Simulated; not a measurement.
**Field gradients of Al₂ZnS₄ from run to run**

Cell of run 1: a structure deposited in the COD, taken as it stands.

Space group Fd-3m:1 (No. 227); a = 10.0050 Å.

| site | Wyckoff | site symmetry | x | y | z |
| --- | --- | --- | --- | --- | --- |
| Al | 16c | .-3m | 0.6250 | 0.6250 | 0.1250 |
| Zn | 8b | -43m | 0.0000 | 0.0000 | 0.5000 |
| S | 32e | .3m | 0.8600 | 0.8600 | 0.3600 |

One atom of each set is listed; the run and its k-mesh use a cell of 14 atoms with edges of 7.07, 7.07, 7.07 Å.

Relaxed positions (PBE, cell held):

Al (0.6250, 0.6250, 0.1250)
Zn (0.0000, 0.0000, 0.5000)
S (0.8656, 0.8656, 0.3656)

All runs are DFT with the program (plane waves and PAW, scalar-relativistic unless spin–orbit coupling is named, Γ-centred meshes, Fermi–Dirac smearing where given) in this cell.

Run 1: PBE, atoms as given; 420 eV, 5×5×5 k-points, smearing 0.02 eV.
Run 2: PBE, atoms relaxed; 420 eV, 5×5×5 k-points, smearing 0.02 eV.
Run 3: r2SCAN, at the relaxed atoms; 500 eV, 5×5×5 k-points, smearing 0.02 eV.

```tsv
run	Al V_zz (η)	S V_zz (η)
1	-0.47 (0.00)	2.67 (0.00)
2	?	?
3	-0.18 (0.00)	2.86 (0.00)
```

V_zz in 10²¹ V/m²; 2 of the 3 sets of like atoms are followed.

Task: Estimate the row of run 2.

Result: Al: -0.20 (0.00); S: 3.10 (0.00). It lies nearest to run 3, from whose tensors on these sites it differs by 0.23 at most (largest principal value of the difference, on S). Taken one at a time, the positions of the atoms (as given or relaxed) move the tensors on these sites by up to 0.43 (largest principal value of the change, on S), the functional (r2SCAN with its higher cutoff) by 0.23 (S).

With these PAW files V_zz is typically within 2 to 3 % of all-electron values, but misses above 10 % occur on Al. In run 1 the atoms aren't at the calculated equilibrium (largest force 1.8 eV/Å).

Time and hardware: 3 timed runs behind this (inputs of 14 atoms) took 15 to 40 s of wall time each, on one thread of Arm Neoverse V1. Launch command: `dft run input.yaml --threads 1 --pin off --max-ram 2560MiB --backend cpu --events-out ev --progress --plain --runs-dir out`. The hosts were shared, so the times are rough. The program was a development build.
